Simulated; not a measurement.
Structure: BaCuSF (P4/nmm) from a database of computed structures, at its r2SCAN minimum. It is tetragonal, P4/nmm (No. 129); conventional cell a = 4.092 Å, c = 9.070 Å, 18.99 Å³ an atom. Around Ba lie 4 F at 2.61 Å and 4 S at 3.31 Å; around Cu lie 4 S at 2.42 Å; around S lie 4 Cu at 2.42 Å and 4 Ba at 3.31 Å; around F lie 4 Ba at 2.61 Å.

4 runs of the program on this cell differ in the functional (and in the settings that go with it). Levels are in eV from each run's valence top; v1 is the last filled band, c1 the first empty one.

Run A, mean stress +1.3 GPa (compression positive):
```tsv
point	v4	v3	v2	v1	c1	c2
Γ	-1.19	-0.49	0.00	0.00	1.59	1.82
X	-0.62	-0.62	-0.59	-0.59	2.29	2.29
M	-1.57	-1.57	-1.09	-1.09	3.12	3.12
Z	-1.19	-0.55	-0.01	-0.01	1.82	1.91
```

Run B, mean stress +0.9 GPa (compression positive):
```tsv
point	v4	v3	v2	v1	c1	c2
Γ	-1.83	-0.43	0.00	0.00	2.77	3.13
X	-0.75	-0.75	-0.75	-0.75	3.58	3.58
M	-1.98	-1.98	-1.60	-1.60	4.29	4.29
Z	-1.83	-0.51	-0.01	-0.01	2.95	3.16
```

Run C, mean stress +0.8 GPa (compression positive):
```tsv
point	v4	v3	v2	v1	c1	c2
Γ	-1.87	-0.44	0.00	0.00	3.49	3.84
X	-0.76	-0.76	-0.76	-0.76	4.30	4.30
M	-2.01	-2.01	-1.64	-1.64	5.02	5.02
Z	-1.87	-0.53	-0.01	-0.01	3.66	3.88
```

Run D, mean stress 0.0 GPa (compression positive):
```tsv
point	v4	v3	v2	v1	c1	c2
Γ	-1.19	-0.47	0.00	0.00	1.86	2.31
X	-0.61	-0.61	-0.59	-0.59	2.65	2.65
M	-1.56	-1.56	-1.08	-1.08	3.44	3.44
Z	-1.19	-0.51	-0.01	-0.01	2.11	2.19
```

Problem. Match the runs to PBE, r2SCAN, HSE06, PBE0.

Solution. A is PBE, B is HSE06, C is PBE0, D is r2SCAN. In order of the gap: PBE 1.59, r2SCAN 1.86, HSE06 2.77, PBE0 3.49 eV. The stress vanishes for r2SCAN, which relaxed the cell.

Calculated for a static, non-magnetic cell.

The runs are scalar-relativistic, without spin-orbit coupling.

The program warns that its thresholds are loose for a hybrid's stress.

The meshes of the hybrids are coarse, so their gaps aren't converged to the digits shown.

Wall times with 8 atoms in the input: PBE band structure, 7.8 s; r2SCAN single point, 9.2 s; PBE relaxation, 22 s; r2SCAN relaxation, 47 s; PBE0 single point, 71 s; HSE06 single point, 79 s. They ran on 4 threads of Intel Xeon Platinum 8559C (Emerald Rapids). Launch command: `dft run input.yaml --threads 4 --pin off --max-ram 5529MiB --backend cpu --events-out ev --progress --plain --runs-dir out`. The times give a sense of scale, and aren't a controlled comparison. The hosts were shared with other jobs. The program was a development build.
